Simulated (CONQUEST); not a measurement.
TiS2:

```xyz
6
Lattice="3.4120 0.0000 0.0000 0.0000 5.6950 0.0000 0.0000 0.0000 5.9098" Properties=species:S:1:pos:R:3 pbc="T T T"
Ti    0.0000    0.0000    0.0000
Ti    1.7060    0.0000    2.9549
S     0.0000    4.2713    1.9699
S     1.7060    4.2713    4.9248
S     0.0000    1.4238    3.9398
S     1.7060    1.4238    0.9850
```

```yaml
Program: CONQUEST 1.3
Task: single point
Functional: PBE
Potentials_or_basis: PseudoDojo NC PBE, DZP, grid cutoff 150 Ha
k_mesh: 8 × 5 × 5
Occupations: fermi-dirac, width 0.05 eV
Spin: no spin polarisation
```

On this cell: pressure 0.8 GPa; largest force 0.079 eV/Å; band gap on the k mesh none (metal or under the smearing width).

The same run follows on a disturbed copy (atoms moved at random, drawn with an rms of 0.05 Å):

```xyz
6
Lattice="3.4120 0.0000 0.0000 0.0000 5.6950 0.0000 0.0000 0.0000 5.9098" Properties=species:S:1:pos:R:3 pbc="T T T"
Ti    1.6663    5.6937    3.0075
Ti    3.3723    5.6937    0.0526
S     1.6990    4.2682    4.9329
S     3.4050    4.2682    1.9780
S     1.6706    1.4553    1.0042
S     3.3766    1.4553    3.9590
```

Task: What changes?

Result: The energy (extrapolated to zero smearing) moves by +1.9 meV/atom; pressure -0.2 GPa; largest force 0.254 eV/Å; band gap on the k mesh none (metal or under the smearing width).

Forces in eV/Å, atoms in the order of the input:
```
Ti   0.026  0.215 -0.061
Ti   0.026  0.215 -0.061
S   -0.102  0.033  0.074
S   -0.102  0.033  0.074
S    0.068 -0.244 -0.009
S    0.068 -0.244 -0.009
```

Stress tensor (GPa, compression positive):
```
-0.47  0.60  0.15
 0.60  0.35 -0.31
 0.15 -0.31 -0.33
```

The forces don't sum to zero, so they hold noise of the program's grid.

Caveats: the box holds several primitive cells, so bands are folded and the points are those of the box's own zone; the basis of atomic orbitals isn't converged, which shifts pressures, moduli and gaps.

Run times: of two timed runs behind this (PBE single point), the shorter took 72 s of wall time and the longer 82 s, on one thread of AMD EPYC 9R45 (Zen 5). Launch command: `Conquest`. The hosts were shared with other jobs.
